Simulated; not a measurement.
Runs of the program on Ag3Au. It takes space group I4/mmm (No. 139, tetragonal). Conventional cell: a = 4.119 Å, b = 4.119 Å, c = 8.195 Å, α = 90.00°, β = 90.00°, γ = 90.00°. Au (site symmetry 4/mmm) has 12 Ag at 2.91 Å as nearest neighbours. Ag (site symmetry 4/mmm) has 8 Ag at 2.91 Å and 4 Au at 2.91 Å as nearest neighbours. Ag (site symmetry -4m2) has 4 Au at 2.91 Å and 8 Ag at 2.91 Å as nearest neighbours. The cell comes from a database or a generator and needn't be the stable form of this composition.

| task | level | cutoff (eV) | basis error allowed | pressure (GPa) |
| --- | --- | --- | --- | --- |
| band structure | LDA | 223 | 0.002 eV/atom | -9.3 |
| band structure | PBEsol | 223 | 0.002 eV/atom | -4.7 |
| band structure | r2SCAN | 223 | 0.002 eV/atom | (a) |
| single point | PBEsol | 241 | 0.001 eV/atom | -4.7 |

Alike in all rows: potentials or basis all-electron LAPW, scalar-relativistic; no spin polarisation; cell as given; k mesh 9 × 9 × 9; smearing fermi-dirac 0.05 eV.

Q: Estimate the missing entries.

A: (a) -0.4.

Not every run made on this cell is shown here.

Wall times with 4 atoms in the input: PBEsol single point, 57 s; LDA band structure, 64 s; PBEsol band structure, 65 s; r2SCAN band structure, 75 s. They ran on 2 threads of AMD EPYC 7R43 (Zen 3) or Arm Neoverse V1. The times give a sense of scale, and aren't a controlled comparison. The hosts were shared with other jobs. The program was a development build.
